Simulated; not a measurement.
# Run, CaCO$_{3}$

The input, for the program (plane waves, PAW):

```yaml
crystal:
  lattice:
    - [2.47960009, 1.43159917, 5.79102905]
    - [-2.47960009, 1.43159917, 5.79102905]
    - [0.0, -2.86319835, 5.79102905]
  atoms:
    - { symbol: Ca, position: [0.0, 0.0, 0.0] }
    - { symbol: Ca, position: [0.5, 0.5, 0.5] }
    - { symbol: C, position: [0.25, 0.25, 0.25] }
    - { symbol: C, position: [0.75, 0.75, 0.75] }
    - { symbol: O, position: [0.4997, 0.0003, 0.25] }
    - { symbol: O, position: [0.25, 0.4997, 0.0003] }
    - { symbol: O, position: [0.0003, 0.25, 0.4997] }
    - { symbol: O, position: [0.5003, 0.9997, 0.75] }
    - { symbol: O, position: [0.75, 0.5003, 0.9997] }
    - { symbol: O, position: [0.9997, 0.75, 0.5003] }
  symmetry: { tolerance: 0.0003 }
kpoints:
  mp_grid: { grid: [6, 6, 6], shift: [0, 0, 0] }
  band_path:
    path:
      - [0.0, 0.0, 0.0]
      - [0.5, 0.5, 0.5]
      - [0.79259158, 0.20740842, 0.5]
      - [0.5, -0.20740842, 0.20740842]
      - [0.5, 0.0, 0.0]
      - [0.0, 0.0, 0.0]
      - [0.35370421, -0.35370421, 0.0]
      - [0.64629579, 0.0, 0.35370421]
      - [0.5, 0.0, 0.5]
      - [0.0, 0.0, 0.0]
    npoints: 6
magnetization:
  spin_polarized: false
scf:
  occupations: { method: fermi_dirac }
  lower_state_search: "off"
  max_iter: 200
hamiltonian:
  pseudopotentials: { kind: paw }
  xc: r2scan
basis:
  ecutwfc: 500
  fft_grid_basis: typed
output:
  forces: true
  stress: true
  eigenvalues: true
  bader: true
  populations: true
  elf: true
  write_potential: true
  volumetric_format: npy
  dos:
    e_range: [-12, 8]
    de: 0.05
    projected: { site_lists: { C: [C], Ca: [Ca], O: [O] } }
checkpoint:
  read: saved_state
```

The run starts from an earlier solution of this cell. 

Parts of the output:

```
Free energy (F): -7566.3697 eV
Harris-Foulkes:  -7566.3697 eV  (|F-HF|=6.29e-9)
Internal energy: -7566.3697 eV  (E = F + TS)
E sigma→0 (E₀):  -7566.3697 eV
Fermi energy:    7.4847 eV
--- Forces (eV/Å), atoms counted from 1 ---
  atom   1  Ca     0.0000     0.0000     0.0000
  atom   2  Ca     0.0000     0.0000     0.0000
  atom   3  C      0.0000     0.0000     0.0000
  atom   4  C      0.0000     0.0000     0.0000
  atom   5  O      3.9213     0.0000     0.0000
  atom   6  O     -1.9607     3.3960     0.0000
  atom   7  O     -1.9607    -3.3960     0.0000
  atom   8  O     -3.9213     0.0000     0.0000
  atom   9  O      1.9607    -3.3960     0.0000
  atom  10  O      1.9607     3.3960     0.0000
--- Stress (GPa, compression-positive) ---
       17.0719       0.0000       0.0000
        0.0000      17.0719       0.0000
        0.0000       0.0000      -2.6945
  P = ⅓ Tr σ = 10.4831 GPa (104.831 kbar)
--- Löwdin populations: 10 sites ---
  site symbol       q [e]
     0     Ca      8.2698
     1     Ca      8.2698
     2      C      3.2382
     3      C      3.2382
     4      O      6.7028
     5      O      6.7028
     6      O      6.7028
     7      O      6.7028
     8      O      6.7028
     9      O      6.7028
  spilling = 0.0120 (of n_electrons = 64.0000)
--- Bader charges: 10 sites ---
  site symbol  charge [e]  shift [e]
     0     Ca      1.6754     0.0005
     1     Ca      1.6754     0.0005
     2      C      2.5459     0.0109
     3      C      2.5458     0.0109
     4      O     -1.4071     0.0038
     5      O     -1.4071     0.0038
     6      O     -1.4071     0.0038
     7      O     -1.4071     0.0038
     8      O     -1.4070     0.0038
     9      O     -1.4070     0.0038
```

Origin: a database entry at a rescaled volume. Caveats: forces this large suggest misplaced atoms in the database entry; atoms or cell far from equilibrium.

Run time: the run behind this (10 atoms in its input) needed 76 s on one thread (processor not recorded). The program was a development build.
